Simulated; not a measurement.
How MgO converges under different mixers and occupations

The cell (2 atoms) is MgO as an experimental structure (space group Fm-3m). Source: COD entry 9006796; the sample's temperature and pressure aren't taken into account, and it need not be the stable phase.

```xyz
2
Lattice="0.0000 2.1067 2.1067 2.1067 0.0000 2.1067 2.1067 2.1067 0.0000" Properties=species:S:1:pos:R:3 pbc="T T T"
Mg    0.0000    0.0000    0.0000
O     2.1067    2.1067    2.1067
```

Atoms are numbered from 1 in the order listed.

These are results of DFT, PBE, PAW, plane waves, scalar-relativistic in a development build ahead of 0.2.0, not measurements.

```
Plane-wave cutoff : 420 eV
k-point mesh      : 10×10×10 (Γ-centred)
Occupations       : Gaussian smearing, 0.1 eV
Valence electrons : 16
Spin              : off
```

The starting density is a sum of atomic densities corrected by a trained network, so it is already close to self-consistency.

Gaps of semilocal functionals run low against measured ones.

Command:
```sh
dft run input.yaml --threads 2 --pin off --max-ram 5120MiB --backend cpu --events-out ev --progress --plain --runs-dir out
```

Machine: 2 threads of Arm Neoverse V2, with other jobs on the host.

Each row changes the named settings. The search for lower states is off throughout, and rows that name a mixer don't switch to direct minimisation unless they say so. “A, then B” is a new run with the settings A changed by B. Counts include iterations that the program adds to test a close or to solve more bands, and some failed runs stop two short of their limit.

| settings | iteration limit | outcome | wall time (s) | result against the default run |
| --- | --- | --- | --- | --- |
| default SCF settings | default | converged in 6 iterations | 0.49 | reference |
| linear mixing, β 0.3, no preconditioner | 70 | converged in 8 iterations | 0.48 | the same free energy |
| tetrahedron occupations | 70 | converged in 5 iterations | 0.45 | free energy unchanged, zero-width estimate unchanged |
| Broyden, β 0.3, preconditioner Kerker scaled by the density of states | 70 | converged in 5 iterations | 0.43 | the same free energy |
| misspelt key scf.maxiter | default | input refused | 0.02 | YAML parse error: error: line 19 column 3: unknown field `maxiter`, expected one of max_iter, algorithm, n_extra_bands, self_checks, convergence, lower_state_search, omitted_lower_state_checks, lower_solution_reach, mixing, [...] |
| Anderson, β 0.8, history 2, no preconditioner | 70 | converged in 6 iterations | 0.47 | the same free energy |
| cold smearing, width 1.2 eV | 70 | converged in 7 iterations | 0.54 | free energy unchanged, zero-width estimate unchanged, the program narrowed the width to 0.71 eV on its way |
| Fermi–Dirac width 0.01 eV, no switch to direct minimisation | 70 | converged in 6 iterations | 0.48 | free energy unchanged, zero-width estimate unchanged |
| Broyden, β 0.7, history 8, no preconditioner | 70 | converged in 5 iterations | 0.45 | the same free energy |
| linear mixing, β 0.2, no preconditioner | 70 | converged in 11 iterations | 0.53 | the same free energy |

With the default settings (MSR1 mixing, preconditioner none) the run converges, with a gap of 4.73 eV on the k-mesh. At the default threshold and band count the same state takes 5 iterations at best (“Broyden, β 0.3, preconditioner Kerker scaled by the density of states”) and 11 at worst (“linear mixing, β 0.2, no preconditioner”). 1 of 10 runs gave no result.
